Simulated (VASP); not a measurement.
Crystal: VS2.

```
V S
1.0
     3.26967    0.00000    0.00000
    -1.63483    2.83161    0.00000
     0.00000    0.00000    5.93307
V S
1 2
Direct
  0.00000 0.00000 0.00000
  0.66667 0.33333 0.76062
  0.33333 0.66667 0.23938
```

The cell is a database's computed one.

```yaml
Program: VASP 6.6.1
Task: relaxation of cell and atoms
Functional: PBE
Dispersion: D3(BJ)
Potentials_or_basis: VASP PAW PBE potentials, release 64 (V_sv, S)
Cutoff: 600 eV
k_mesh: 9 × 9 × 5
Occupations: gaussian, width 0.03 eV
Spin: collinear spin, ferromagnetic start
Starting_moments: "[-2.0, 0.0, 0.0] μB"
```

At the start: pressure -4.0 GPa; volume 18.31 Å³/atom.

Task: Where does the relaxation end?

Result: Over 31 steps the energy falls by 40.5 meV/atom and the volume is 15.98 Å³/atom (-12.8 %); space group P-3m1 (No. 164, to 0.05 Å); moment 0.00 μB per cell.

The path:
```csv
step,energy change (eV),largest force (eV/Å),pressure (GPa),volume (Å³)
1,0.0000,0.1734,-4.00,54.93
2,-0.0623,0.7358,1.68,51.36
3,-0.0625,0.7167,1.50,51.47
4,-0.0892,0.0236,-0.01,50.52
5,-0.0915,0.1675,0.43,50.72
6,-0.0951,0.0510,-0.81,51.06
7,-0.0953,0.0202,-1.17,51.15
8,-0.0978,0.0592,-1.02,50.99
9,-0.1026,0.1741,-0.63,50.52
10,-0.0984,0.4086,0.45,49.54
11,-0.1032,0.2536,-0.31,50.22
12,-0.1065,0.2170,-0.33,49.94
13,-0.1127,0.1207,-0.38,49.20
14,-0.1125,0.0740,-0.32,47.72
15,-0.1149,0.0386,-0.33,48.50
16,-0.1149,0.0230,-0.33,48.40
17,-0.1159,0.0324,-0.07,48.28
18,-0.1168,0.0473,0.18,48.15
19,-0.1202,0.0343,0.51,47.90
20,-0.1213,0.0273,-0.07,48.10
21,-0.1213,0.0283,0.03,48.06
22,-0.1213,0.0270,-0.03,48.08
23,-0.1213,0.0275,0.03,48.07
24,-0.1213,0.0070,-0.19,48.09
25,-0.1213,0.0089,-0.10,48.08
26,-0.1213,0.0030,-0.12,48.04
27,-0.1214,0.0128,0.00,47.91
28,-0.1214,0.0075,-0.01,47.95
29,-0.1214,0.0063,0.11,47.90
30,-0.1214,0.0090,0.09,47.90
31,-0.1214,0.0023,-0.07,47.93
```

Final structure:
```yaml
crystal:
  lattice:
    - [3.13855, 0.00000, 0.00000]
    - [-1.56928, 2.71807, 0.00000]
    - [0.00000, 0.00000, 5.61797]
  atoms:
    - { symbol: V, position: [0.00000, 0.00000, 0.00000] }
    - { symbol: S, position: [0.66667, 0.33333, 0.73887] }
    - { symbol: S, position: [0.33333, 0.66667, 0.26113] }
```

Timing: the PBE+D3(BJ) cell relaxation behind this (3 atoms in its input) needed 24 min of wall time on one MPI rank of Intel Xeon Platinum 8559C (Emerald Rapids). Command: `mpirun -np 1 vasp_std > vasp.out`. The host was shared, so the time is rough.
